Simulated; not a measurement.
A run of the program:

input.yaml

```yaml
crystal:
  lattice:
    - [4.07270223, 0.0, 0.0]
    - [0.4508175324, 4.0476742713, 0.0]
    - [-2.2617598811, -2.0238371356, 2.7157740965]
  atoms:
    - { symbol: Sn, position: [0.0006089, 0.0006089, 0.0] }
    - { symbol: P, position: [0.5713921, 0.5713921, 0.0] }
kpoints:
  mp_grid: { grid: [10, 10, 10] }
scf:
  occupations: { method: gaussian, width: 0.05 }
hamiltonian:
  xc: rpbe
  dispersion: d3bj
  pseudopotentials: { kind: all_electron, lapw: { basis_error: 0.001 } }
output:
  forces: true
  stress: true
  eigenvalues: true
```

Potentials or basis: all-electron LAPW, scalar-relativistic.

Command:

```sh
$ dft run input.yaml --threads 1 --pin off --max-ram 3072MiB --backend cpu --events-out ev --progress --plain --runs-dir out
```

Hardware: 1 thread of Arm Neoverse V1 (shared host).

Q: Estimate the wall time of this run.

A: Wall time 38 s on 1 thread of Arm Neoverse V1 (shared host), peak memory 0.39 GiB. Counts: scf iterations 10, plane waves 339, k points 102, bands 22.
